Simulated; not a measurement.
The system is SrAs2Pd2.

```xyz
5
Lattice="-2.1990 2.1990 5.1546 2.1990 -2.1990 5.1546 2.1990 2.1990 -5.1546" Properties=species:S:1:pos:R:3 pbc="T T T"
Pd    2.1990    0.0000    2.5773
Pd    0.0000    2.1990    2.5773
Sr    0.0000    0.0000    0.0000
As    0.0000    0.0000    3.8784
As    0.0000    0.0000    6.4307
```

The cell is a database's computed one.

- Program: an electronic-structure code
- Task: relaxation of cell and atoms
- Functional: PBEsol
- Dispersion: D3(BJ)
- Potentials or basis: built-in PAW
- Cutoff: 420 eV (not typed: the program's choice for these potentials)
- k mesh: 9 × 9 × 9
- Occupations: fermi-dirac, width 0.05 eV
- Spin: no spin polarisation

At the start: volume 19.94 Å³/atom.

Problem. How do energy, volume and symmetry change on relaxing?

Solution. It ends after 6 steps and the volume is 18.54 Å³/atom (-7.0 %); space group I4/mmm (No. 139, to 0.05 Å).

The path:
```csv
step,energy change (eV),largest force (eV/Å),volume (Å³)
1,0.0000,0.2135,99.70
2,-0.1394,0.2577,91.01
3,-0.1536,0.0331,93.04
4,-0.1540,0.0168,92.76
5,-0.1541,0.0001,92.72
6,-0.1528,0.0003,92.72
```

Final structure:
```xyz
5
Lattice="-2.1415 2.1415 5.0544 2.1415 -2.1415 5.0544 2.1415 2.1415 -5.0544" Properties=species:S:1:pos:R:3 pbc="T T T"
Pd    2.1415    0.0000    2.5272
Pd    0.0000    2.1415    2.5272
Sr    0.0000    0.0000    0.0000
As    0.0000    0.0000    3.8205
As    0.0000    0.0000    6.2882
```

Caveat: the plane-wave basis is chosen anew once the cell has moved, so the energies of steps on either side of that aren't comparable; the PAW data sets come from PBE, with cores solved anew for the run's functional, which leaves a small shift of forces and pressure.

Timing: the PBEsol+D3(BJ) cell relaxation behind this (5 atoms in its input) took 15 s of wall time on 2 threads of AMD EPYC 9R45 (Zen 5), with a peak memory of 0.68 GiB. The command was `dft run input.yaml --threads 2 --pin off --max-ram 5632MiB --backend cpu --events-out ev --progress --plain --runs-dir out`. The host was shared with other jobs. The program was a development build.
